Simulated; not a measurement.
VO2: single point with PBE

The system is VO2.

```
CELL_PARAMETERS angstrom
2.51207 -1.53360 0.00000
2.51207 1.53360 0.00000
-1.55291 0.00000 4.80323
ATOMIC_POSITIONS crystal
V 0.00000 0.00000 0.00000
O 0.26167 0.26167 0.79892
O 0.73833 0.73833 0.20108
```

The cell comes from a database or a generator and needn't be the stable form of this composition.

- Program: an electronic-structure code
- Task: single point
- Functional: PBE
- Potentials or basis: built-in PAW
- Cutoff: 420 eV (not typed: the program's choice for these potentials)
- k mesh: 10 × 10 × 6
- Occupations: gaussian, width 0.019 eV
- Spin: collinear spin, ferromagnetic start
- Starting moments: [2.0, 0.0, 0.0] μB

```json
{"Pressure": "-7.3 GPa", "Largest force": "0.513 eV/Å", "Band gap on the k mesh": "none (metal or under the smearing width)", "Net moment": "1.00 μB per cell", "Absolute moment": "1.19 μB per cell", "Site moments": "V +0.82; O -0.04 μB"}
```

Forces in eV/Å, atoms in the order of the input:
```
V    0.000  0.000  0.000
O    0.160  0.000  0.487
O   -0.160  0.000 -0.487
```

Stress tensor (GPa, compression positive):
```
 -7.96   0.00  -1.26
  0.00 -10.70   0.00
 -1.26   0.00  -3.15
```

Levels at points of the mesh, in eV from the Fermi level:
Spin up:
| k point | band 11 | band 12 | band 13 | band 14 | band 15 | band 16 |
| --- | --- | --- | --- | --- | --- | --- |
| (0.00, 0.00, 0.00) | -2.08 | -1.98 | -0.66 | -0.51 | 1.10 | 3.54 |
| (0.00, 0.00, -0.50) | -2.21 | -2.12 | -0.66 | -0.50 | 1.12 | 3.55 |
| (0.00, -0.50, 0.00) | -3.15 | -2.71 | -0.22 | 0.19 | 0.53 | 2.89 |
| (0.00, -0.50, -0.50) | -3.23 | -2.49 | -0.29 | 0.10 | 0.52 | 2.97 |
| (-0.50, -0.50, 0.00) | -3.61 | -2.60 | -0.61 | 0.28 | 0.61 | 3.36 |
| (-0.50, -0.50, -0.50) | -3.53 | -2.83 | -0.44 | 0.28 | 0.62 | 3.21 |
Spin down:
| k point | band 9 | band 10 | band 11 | band 12 | band 13 | band 14 | band 15 | band 16 |
| --- | --- | --- | --- | --- | --- | --- | --- | --- |
| (0.00, 0.00, 0.00) | -5.54 | -2.25 | -2.15 | -2.05 | 0.36 | 0.69 | 2.32 | 3.88 |
| (0.00, 0.00, -0.50) | -5.20 | -3.08 | -2.29 | -2.18 | 0.37 | 0.72 | 2.27 | 3.89 |
| (0.00, -0.50, 0.00) | -4.74 | -3.93 | -3.19 | -2.77 | 0.91 | 1.33 | 1.73 | 3.33 |
| (0.00, -0.50, -0.50) | -4.78 | -3.45 | -3.26 | -2.54 | 0.72 | 1.33 | 1.75 | 3.39 |
| (-0.50, -0.50, 0.00) | -4.60 | -3.64 | -3.54 | -2.64 | 0.91 | 1.18 | 1.50 | 3.88 |
| (-0.50, -0.50, -0.50) | -4.43 | -3.94 | -3.56 | -2.87 | 1.04 | 1.17 | 1.53 | 3.80 |

Wall time 22 s on 2 threads of Intel(R) Xeon(R) Processor @ 2.50GHz (Skylake/Cascade Lake) (shared host), peak memory 0.48 GiB.

Caveat: the pressure holds a Pulay correction of +0.7 GPa for the finite cutoff; semilocal functionals often make such compounds metallic where correlation or magnetic order opens a gap, which also shifts bond lengths. With open d or f shells a metallic result of PBE can be an artefact of self-interaction; +U or a hybrid may open a gap.
